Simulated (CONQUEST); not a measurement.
MgCo3C, 5 atoms in the cell. The typed cell holds 5 atoms: a = 3.762 Å, b = 3.762 Å, c = 3.762 Å, α = 90.00°, β = 90.00°, γ = 90.00°. The cell comes from a database or a generator and needn't be the stable form of this composition. The cell isn't the ideal one: atoms moved at random, drawn with an rms of 0.15 Å.

```yaml
Program: CONQUEST 1.3
Task: single point
Functional: PBEsol
Potentials_or_basis: PseudoDojo NC LDA, SZP, grid cutoff 120 Ha
k_mesh: 5 × 5 × 5
Occupations: fermi-dirac, width 0.1 eV
Spin: collinear spin, ferrimagnetic start
Starting_moments: "[2.0, -1.0, 2.0, 0.0, 0.0] μB"
Solver: diagonalisation
SCF_tolerance: 1e-06
```

Potentials or basis: PseudoDojo NC LDA, SZP, grid cutoff 120 Ha.

The run is started by

```sh
$ Conquest
```

Hardware: 1 thread of AMD EPYC 9R45 96-Core Processor (Zen 5), on a shared host.

How long does it take, and how much memory?

Run time: 2.7 min on 1 thread of AMD EPYC 9R45 96-Core Processor (Zen 5), on a shared host, peak memory 0.68 GiB. Counts: scf iterations 28, k points 63, basis 56.
